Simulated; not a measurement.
LaSb: changing the functional

The cell as given:

The structure is cubic, space group Fm-3m (No. 225). Conventional cell: a = 6.490 Å, b = 6.490 Å, c = 6.490 Å, α = 90.00°, β = 90.00°, γ = 90.00°. Around La (site symmetry m-3m) lie 6 Sb at 3.25 Å. Sb (site symmetry m-3m) has 6 La at 3.25 Å as nearest neighbours.

Kept alike: task relaxation of cell and atoms; k mesh 7 × 7 × 7; occupations fermi-dirac, width 0.05 eV; no spin polarisation. Program: an electronic-structure code, all-electron LAPW, scalar-relativistic. The mesh is that of the run's cell of 2 atoms. No spin-orbit coupling.

```csv
functional,volume (Å³/atom)
BLYP,37.179
LDA,32.820
PBEsol,33.623
```

The relaxations keep at least the cell's symmetry (Fm-3m). Relaxations stop with a little pressure left, so the last digits of a volume or edge aren't settled.

Task: What does the functional change here?

Result: The volume runs from 32.820 (LDA) to 37.179 Å³/atom (BLYP).

Wall time of the runs with 2 atoms in the input: PBEsol cell relaxation, 9.6 s; LDA cell relaxation, 12 s; BLYP cell relaxation, 13 s. They ran on 2 threads of Arm Neoverse V2. This isn't a like-for-like benchmark. The hosts were shared with other jobs. The program was a development build.
